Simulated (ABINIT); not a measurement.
# YN (Fm-3m) in ABINIT: convergence with cutoff

Aim: find how far cutoff must go before the results for YN settle, at LDA. This setting moves, with any that are tied to it; all else stays.

All numbers are computed with ABINIT 10.8.3 (patched build); they aren't measurements. Logs are shortened: lines on timing, memory, paths and dates and some standing lists are left out, and cuts for length are marked. The log counts tension as positive stress, the text compression.

## Step 1: The structure

The structure is cubic, space group Fm-3m (No. 225). Conventional cell: a = 4.877 Å, b = 4.877 Å, c = 4.877 Å, α = 90.00°, β = 90.00°, γ = 90.00°. Around Y (site symmetry m-3m) lie 6 N at 2.44 Å. N (site symmetry m-3m) has 6 Y at 2.44 Å as nearest neighbours.

## Step 2: With cutoff 10.5 Ha

The input, run.abi:

```
# Pseudopotentials
pp_dirpath "./"
pseudos "Y.LDA_PW-JTH.xml, N.LDA_PW-JTH.xml"

# Structure
acell 3*1.0 Angstrom
rprim
     0.0000000000     2.4385000000     2.4385000000
     2.4385000000     0.0000000000     2.4385000000
     2.4385000000     2.4385000000     0.0000000000
ntypat 2
znucl 39 7
natom 2
typat 1 2
xred
     0.0000000000     0.0000000000     0.0000000000
     0.5000000000     0.5000000000     0.5000000000

# Plane-wave basis
ecut 285.719556 eV
pawecutdg 63.6

# k points
kptopt 1
ngkpt 9 9 9
nshiftk 1
shiftk 0.0 0.0 0.0

# Exchange and correlation
ixc 7

# Bands and occupations
nband 12
occopt 4
tsmear 0.05 eV

# SCF cycle
nstep 100
tolvrs 1.0e-9

# Output
iomode 3
prtwf 0
prtden 0
prteig 0
prtebands 0
enunit 2
```

Potentials or basis: JTH PAW LDA v2.0.

Launch:

```sh
abinit run.abi > log 2>&1
```

It took 5.4 s on 1 thread of Arm Neoverse V2, shared host; peak memory 0.09 GiB.

Results (log left out):

| Quantity | Value |
| --- | --- |
| Free energy | -1330.8353 eV |
| Band gap on the k mesh | 0.19 eV, indirect (least direct gap 0.51 eV) |
| Valence electrons inside the program's atomic spheres | Y 8.12; N 2.41 |

## Step 3: With cutoff 13 Ha

Changes to run.abi since step 2:

```diff
@@ -19,3 +19,3 @@
 # Plane-wave basis
-ecut 285.719556 eV
+ecut 353.748021 eV
 pawecutdg 63.6
```

Potentials or basis: JTH PAW LDA v2.0.

Launch:

```sh
abinit run.abi > log 2>&1
```

It took 6.9 s on 1 thread of Arm Neoverse V2, shared host; peak memory 0.09 GiB.

The run converged. Its results:

| Property | Result |
| --- | --- |
| Free energy | -1332.7969 eV |
| Band gap on the k mesh | 0.05 eV, indirect (least direct gap 0.57 eV) |
| Valence electrons inside the program's atomic spheres | Y 8.12; N 2.47 |

## Step 4: With cutoff 15.5 Ha

Changes to run.abi since step 3:

```diff
@@ -19,3 +19,3 @@
 # Plane-wave basis
-ecut 353.748021 eV
+ecut 421.776487 eV
 pawecutdg 63.6
```

Launch:

```sh
abinit run.abi > log 2>&1
```

Run time: 7.6 s. Hardware: 1 thread of Arm Neoverse V2, shared host; peak memory 0.09 GiB.

The run converged. Its results:

| Item | Value |
| --- | --- |
| Free energy | -1333.6809 eV |
| Band gap on the k mesh | 0.12 eV, indirect (least direct gap 0.55 eV) |
| Valence electrons inside the program's atomic spheres | Y 8.11; N 2.49 |

## Step 5: With cutoff 18 Ha

Changes to run.abi since step 4:

```diff
@@ -19,3 +19,3 @@
 # Plane-wave basis
-ecut 421.776487 eV
+ecut 489.804952 eV
 pawecutdg 63.6
```

Launch:

```sh
abinit run.abi > log 2>&1
```

Run time: 9.8 s. Hardware: 1 thread of Arm Neoverse V2, shared host; peak memory 0.1 GiB.

Results (log left out):

```
Free energy                                           : -1334.0571 eV
Band gap on the k mesh                                : 0.15 eV, indirect (least direct gap 0.55 eV)
Valence electrons inside the program's atomic spheres : Y 8.11; N 2.49
```

## Step 6: With cutoff 22 Ha

Changes to run.abi since step 5:

```diff
@@ -19,3 +19,3 @@
 # Plane-wave basis
-ecut 489.804952 eV
+ecut 598.650497 eV
 pawecutdg 63.6
```

Potentials or basis: JTH PAW LDA v2.0.

Launch:

```sh
abinit run.abi > log 2>&1
```

Run time: 13 s. Hardware: 1 thread of Arm Neoverse V2, shared host; peak memory 0.1 GiB.

Results (log left out):

```
Free energy                                           : -1334.2434 eV
Band gap on the k mesh                                : 0.14 eV, indirect (least direct gap 0.55 eV)
Valence electrons inside the program's atomic spheres : Y 8.11; N 2.49
```

## Step 7: With cutoff 26 Ha

Changes to run.abi since step 6:

```diff
@@ -19,3 +19,3 @@
 # Plane-wave basis
-ecut 598.650497 eV
+ecut 707.496042 eV
 pawecutdg 63.6
```

Launch:

```sh
abinit run.abi > log 2>&1
```

Wall time 16 s (1 thread of Arm Neoverse V2, shared host); peak memory 0.1 GiB.

The run converged. Its results:

```yaml
Free_energy: -1334.2719 eV
Pressure: -6.1 GPa
Band_gap_on_the_k_mesh: 0.14 eV, indirect (least direct gap 0.54 eV)
Valence_electrons_inside_the_program's_atomic_spheres: Y 8.11; N 2.49
```

## Step 8: With cutoff 30 Ha

Changes to run.abi since step 7:

```diff
@@ -19,3 +19,3 @@
 # Plane-wave basis
-ecut 707.496042 eV
+ecut 816.341587 eV
 pawecutdg 63.6
```

Launch:

```sh
abinit run.abi > log 2>&1
```

Run time: 23 s. Hardware: 1 thread of Arm Neoverse V2, shared host; peak memory 0.11 GiB.

Results (log left out):

```
Free energy                                           : -1334.2731 eV
Pressure                                              : -6.0 GPa
Band gap on the k mesh                                : 0.14 eV, indirect (least direct gap 0.54 eV)
Valence electrons inside the program's atomic spheres : Y 8.11; N 2.49
```

## Step 9: With cutoff 35 Ha

Changes to run.abi since step 8:

```diff
@@ -19,3 +19,3 @@
 # Plane-wave basis
-ecut 816.341587 eV
+ecut 952.398519 eV
 pawecutdg 63.6
```

Potentials or basis: JTH PAW LDA v2.0.

Launch:

```sh
abinit run.abi > log 2>&1
```

Wall time 24 s (1 thread of Arm Neoverse V2, shared host); peak memory 0.12 GiB.

The run converged. Its results:

```
Free energy                                           : -1334.2781 eV
Pressure                                              : -6.1 GPa
Band gap on the k mesh                                : 0.14 eV, indirect (least direct gap 0.54 eV)
Valence electrons inside the program's atomic spheres : Y 8.11; N 2.49
```

## Step 10: With cutoff 41.5 Ha

Changes to run.abi since step 9:

```diff
@@ -19,3 +19,3 @@
 # Plane-wave basis
-ecut 952.398519 eV
+ecut 1129.272529 eV
 pawecutdg 63.6
```

Potentials or basis: JTH PAW LDA v2.0.

Launch:

```sh
abinit run.abi > log 2>&1
```

run.abo:

```text
.Version 10.8.3 of ABINIT
 Symmetries : space group Fm -3 m (#225); Bravais cF (face-center cubic)
================================================================================
 Values of the parameters that define the memory need of the present run
     intxc =       0    ionmov =       0      iscf =      17    lmnmax =      18
     lnmax =       6     mgfft =      40  mpssoang =       3    mqgrid =    3001
     natom =       2  nloc_mem =       2    nspden =       1   nspinor =       1
    nsppol =       1      nsym =      48    n1xccc =       1    ntypat =       2
    occopt =       4   xclevel =       1
       mpw =        2528          nfft =       64000          nkpt =          35
 PAW method is used; the additional fine FFT grid is defined by:
   mgfftf=        48    nfftf =    110592
================================================================================
================================================================================

--------------------------------------------------------------------------------
------------- Echo of variables that govern the present computation ------------
--------------------------------------------------------------------------------
 -outvars: echo values of preprocessed input variables --------
            acell      1.8897261259E+00  1.8897261259E+00  1.8897261259E+00 Bohr
              amu      8.89058500E+01  1.40067400E+01
             ecut      4.15000000E+01 Hartree
           enunit           2
              ixc           7
         kptrlatt        9    0    0      0    9    0      0    0    9
          kptrlen      5.86515015E+01
            natom           2
            nband          12
            ngfft          40      40      40
          ngfftdg          48      48      48
             nkpt          35
            nstep         100
             nsym          48
           ntypat           2
           occopt           4
        pawecutdg      6.36000000E+01 Hartree
           prtden           0
[... 186 lines left out ...]
hartree             :  6.70611334511257E+00
xc                  : -1.06204991933113E+01
Ewald energy        : -4.28192187082658E+01
psp_core            :  1.47255145946892E+00
local_psp           : -3.15671333314181E+01
PAW spherical_terms :  1.11431727186236E+01
internal            : -4.90340923728500E+01
'-kT*entropy'       :  7.65533467944680E-07
total_energy        : -4.90340916073165E+01
total_energy_eV     : -1.33428560594751E+03
...

--- !EnergyTermsDC
iteration_state     : {dtset: 1, }
comment             : '"Double-counting" decomposition of free energy'
band_energy         : -3.37129535994069E+00
Ewald energy        : -4.28192187082658E+01
psp_core            :  1.47255145946892E+00
xc_dc               : -6.61607097654127E+00
PAW spherical_terms :  2.29994087484998E+00
internal            : -4.90340927104288E+01
'-kT*entropy'       :  7.65533467944680E-07
total_energy_dc     : -4.90340919448953E+01
total_energy_dc_eV  : -1.33428561513349E+03
...

--- !EnergyTermsWithPAWCore
iteration_state     : {dtset: 1, }
comment             : 'Components of total free energy, including PAW core contributions'
Total energy        : -3.43610672546126E+03
Total energy DC     : -3.43610672579884E+03
Total energy (eV)   : -9.35012272889394E+04
Total energy DC (eV): -9.35012272981254E+04
...

 Cartesian components of stress tensor (hartree/bohr^3)
  sigma(1 1)=  2.07627240E-04  sigma(3 2)=  0.00000000E+00
  sigma(2 2)=  2.07627240E-04  sigma(3 1)=  0.00000000E+00
  sigma(3 3)=  2.07627240E-04  sigma(2 1)=  0.00000000E+00

-Cartesian components of stress tensor (GPa)         [Pressure= -6.1086E+00 GPa]
- sigma(1 1)=  6.10860431E+00  sigma(3 2)=  0.00000000E+00
- sigma(2 2)=  6.10860431E+00  sigma(3 1)=  0.00000000E+00
- sigma(3 3)=  6.10860431E+00  sigma(2 1)=  0.00000000E+00

== END DATASET(S) ==============================================================
================================================================================

 -outvars: echo values of variables after computation  --------
            acell      1.8897261259E+00  1.8897261259E+00  1.8897261259E+00 Bohr
           etotal     -4.9034091945E+01
            fcart     -0.0000000000E+00 -0.0000000000E+00 -0.0000000000E+00
                      -0.0000000000E+00 -0.0000000000E+00 -0.0000000000E+00
            rprim      0.0000000000E+00  2.4385000000E+00  2.4385000000E+00
                       2.4385000000E+00  0.0000000000E+00  2.4385000000E+00
                       2.4385000000E+00  2.4385000000E+00  0.0000000000E+00
           strten      2.0762724044E-04  2.0762724044E-04  2.0762724044E-04
                       0.0000000000E+00  0.0000000000E+00  0.0000000000E+00
           xangst      0.0000000000E+00  0.0000000000E+00  0.0000000000E+00
                       2.4385000000E+00  2.4385000000E+00  2.4385000000E+00
             xred      0.0000000000E+00  0.0000000000E+00  0.0000000000E+00
                       5.0000000000E-01  5.0000000000E-01  5.0000000000E-01
 Calculation completed.
```

Wall time 35 s (1 thread of Arm Neoverse V2, shared host); peak memory 0.13 GiB.

What came out:

* Free energy: -1334.2856 eV
* Pressure: -6.1 GPa
* Band gap on the k mesh: 0.14 eV, indirect (least direct gap 0.54 eV)
* Valence electrons inside the program's atomic spheres: Y 8.11; N 2.49

## Step 11: The series at a glance

| cutoff | energy less the tightest run (meV/atom) | gap on the mesh (eV) | SCF cycles | CPU time (s) | peak memory (GiB) |
| --- | --- | --- | --- | --- | --- |
| 10.5 Ha | 1725.16 | 0.193 | 14 | 5.4 | 0.09 |
| 13 Ha | 744.35 | 0.051 | 11 | 6.9 | 0.09 |
| 15.5 Ha | 302.36 | 0.115 | 11 | 7.6 | 0.09 |
| 18 Ha | 114.24 | 0.152 | 11 | 9.8 | 0.1 |
| 22 Ha | 21.12 | 0.145 | 11 | 13 | 0.1 |
| 26 Ha | 6.86 | 0.144 | 12 | 16 | 0.1 |
| 30 Ha | 6.24 | 0.144 | 12 | 23 | 0.11 |
| 35 Ha | 3.77 | 0.144 | 11 | 24 | 0.12 |
| 41.5 Ha | 0.00 | 0.145 | 12 | 35 | 0.13 |

Against the tightest run, the gap on the mesh stays within 0.01 eV from 18 Ha on. Not settled before the last step: the energy (to 1 meV/atom). The tightest run that finished is the yardstick and may itself not be fully converged.

Caveats: an odd mesh through Γ misses points on the zone boundary, where band edges often lie.
